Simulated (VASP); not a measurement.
HgSe under changes of volume

One of the cells (24.996 Å³/atom); the others are scaled copies at fixed shape and fractional positions:

```
Hg Se
1.0
     0.00000    2.92385    2.92385
     2.92385    0.00000    2.92385
     2.92385    2.92385    0.00000
Hg Se
1 1
Direct
  0.00000 0.00000 0.00000
  0.50000 0.50000 0.50000
```

Measurements of this composition are mostly on another form, of space group No. 216.

* Program: VASP 6.6.1
* Functional: PBE
* Potentials or basis: VASP PAW PBE potentials, release 64 (Hg, Se)
* Cutoff: 520 eV
* k mesh: 8 × 8 × 8
* Occupations: fermi-dirac, width 0.05 eV
* Spin: no spin polarisation

```csv
volume (Å³/atom),energy over the lowest point (meV/atom),pressure (GPa)
23.035,15.36,4.0
23.525,?,?
24.015,0.00,1.1
24.996,0.42,-1.2
25.486,5.44,-2.1
25.976,13.14,-3.0
```

Q: What does the run at 23.525 Å³/atom give?

A: Energy over the lowest point 5.45 meV/atom; pressure 2.4 GPa.

Worked out: A Birch-Murnaghan fit of order 3 (a polynomial in V^(-2/3)) to the other rows has its minimum at 24.47 Å³/atom with B0 = V·E''(V) = 57 GPa and B' = 5.2. It gives 5.45 meV/atom at 23.525 Å³/atom, against the run's 5.45, and -dE/dV = 2.5 GPa, against 2.4.

Energies are extrapolated to zero smearing.

Time and hardware: 6 timed runs behind this (PBE equation of state; inputs of 2 atoms) needed 11 to 16 s of wall time each (median 15 s), on one MPI rank of Intel Xeon Platinum 8488C (Sapphire Rapids). Launch command: `mpirun -np 1 vasp_std > vasp.out`. The hosts were shared with other jobs, which can slow a run.
